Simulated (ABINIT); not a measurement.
Runs of ABINIT 10.8.3 (patched build) on TaP. The structure is tetragonal, space group I4_1md (No. 109). Conventional cell: a = 3.325 Å, b = 3.325 Å, c = 11.401 Å, α = 90.00°, β = 90.00°, γ = 90.00°. Ta (site symmetry 2mm) has 6 P at 2.53 to 2.54 Å as nearest neighbours. Around P (site symmetry 2mm) lie 6 Ta at 2.53 to 2.54 Å. The cell is a database's computed one.

| level | potentials or basis | k mesh | mesh quality | gap on the mesh (eV) | pressure (GPa) | largest force (eV/Å) |
| --- | --- | --- | --- | --- | --- | --- |
| LDA | JTH PAW LDA v2.0 | 9 × 9 × 9 | not flagged | none | -8.2 | - |
| LDA | JTH PAW LDA v2.0 | 4 × 4 × 4 | coarse | none | -7.6 | 0.03 |
| LDA | JTH PAW LDA v2.0 | 7 × 7 × 7 | coarse | none | -8.1 | 0.01 |
| PBEsol | JTH PAW PBE v2.0 | 7 × 7 × 7 | coarse | none | -4.0 | (a) |
| PBEsol | JTH PAW PBE v2.0 | 4 × 4 × 4 | coarse | none | (b) | 0.03 |

Alike in all rows: task single point; no spin polarisation; cell as given; cutoff (eV) 544; smearing fermi-dirac 0.05 eV.

Task: Fill in the values left out.

Result: (a) 0.02; (b) -3.5.

Caveats: some runs use coarse meshes; the PAW data sets were made with another functional, which shifts forces and pressure a little (some runs).

A k mesh can miss the band edges, and the runs leave out spin-orbit coupling on Ta.

A gap of «none» marks a metal or a gap under the smearing width.

Runs at the PBE level aren't shown here.

Wall times with 4 atoms in the input: PBEsol single point (2 runs), 33 to 94 s each; LDA single point (3 runs), 26 s to 2.5 min each. They ran on one thread of Intel Xeon Platinum 8581C (Emerald Rapids). Launch command: `abinit run.abi > log 2>&1`. The times give a sense of scale, and aren't a controlled comparison. The hosts were shared with other jobs.
